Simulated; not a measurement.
# Hf3Al4C6: field gradients at two levels of theory

Cell: a Materials Project structure (computed, not necessarily an observed phase), atoms as given.

Space group R-3m:H (No. 166); a = 3.3287, c = 48.9097 Å, γ = 120.00°.

```
site  Wyckoff  site symmetry       x       y       z
 Hf1       6c             3m  0.0000  0.0000  0.6124
 Hf3       3a            -3m  0.0000  0.0000  0.0000
 Al4       6c             3m  0.0000  0.0000  0.2323
 Al5       6c             3m  0.0000  0.0000  0.8524
  C8       6c             3m  0.0000  0.0000  0.3059
  C9       6c             3m  0.0000  0.0000  0.1924
 C10       6c             3m  0.0000  0.0000  0.0824
```

One atom of each set is listed; the run and its k-mesh use a cell of 13 atoms with edges of 16.42, 16.42, 16.42 Å.

First run. The numbers come from a DFT calculation (PBE, plane waves and PAW, scalar-relativistic, 420 eV cutoff, Γ-centred 11×11×11 k-points, Fermi–Dirac smearing 0.05 eV).

```json
{"site": "Hf1", "V_zz (10²¹ V/m²)": "1.12", "η": "0.00"}
{"site": "Hf3", "V_zz (10²¹ V/m²)": "-1.70", "η": "0.00"}
{"site": "Al4", "V_zz (10²¹ V/m²)": "-3.09", "η": "0.00"}
{"site": "Al5", "V_zz (10²¹ V/m²)": "5.05", "η": "0.00"}
{"site": "C8", "V_zz (10²¹ V/m²)": "-0.086", "η": "0.00"}
{"site": "C9", "V_zz (10²¹ V/m²)": "1.22", "η": "0.00"}
{"site": "C10", "V_zz (10²¹ V/m²)": "-0.35", "η": "0.00"}
```

Second run. The same atoms and settings, except that the functional is r2SCAN and the cutoff is 500 eV.

Q: Given the first result, estimate the second.

A: 

```json
{"site": "Hf1", "V_zz": "1.05", "η": "0.00", "change of V_zz": "-0.07"}
{"site": "Hf3", "V_zz": "-1.28", "η": "0.00", "change of V_zz": "+0.42"}
{"site": "Al4", "V_zz": "-3.16", "η": "0.00", "change of V_zz": "-0.07"}
{"site": "Al5", "V_zz": "5.04", "η": "0.00", "change of V_zz": "-0.01"}
{"site": "C8", "V_zz": "-0.10", "η": "0.00", "change of V_zz": "-0.02"}
{"site": "C9", "V_zz": "1.28", "η": "0.00", "change of V_zz": "+0.06"}
{"site": "C10", "V_zz": "-0.37", "η": "0.00", "change of V_zz": "-0.02"}
```

The largest change of V_zz is on Hf3, from -1.70 to -1.28. In per cent, |V_zz| changes by 0 to +2 on Al (all sites that start above 2).

With no gap above 0.1 eV, as in a metal, the gradients converge slowly in k; expect changes of a tenth or more on a denser mesh. Without spin–orbit coupling the gradients at and beside Hf can be off by some per cent, at some sites by more.
For the second run: With these PAW files V_zz is typically within 2 to 3 % of all-electron values, but misses above 10 % occur on Al.

Of two timed runs behind this (inputs of 13 atoms), the shorter took 2.6 min of wall time and the longer 3.2 min, on one thread of Intel Xeon Platinum 8375C (Ice Lake). Launch command: `dft run input.yaml --threads 1 --pin off --max-ram 2560MiB --backend cpu --events-out ev --progress --plain --runs-dir out`. The hosts were shared, and the program was a development build.
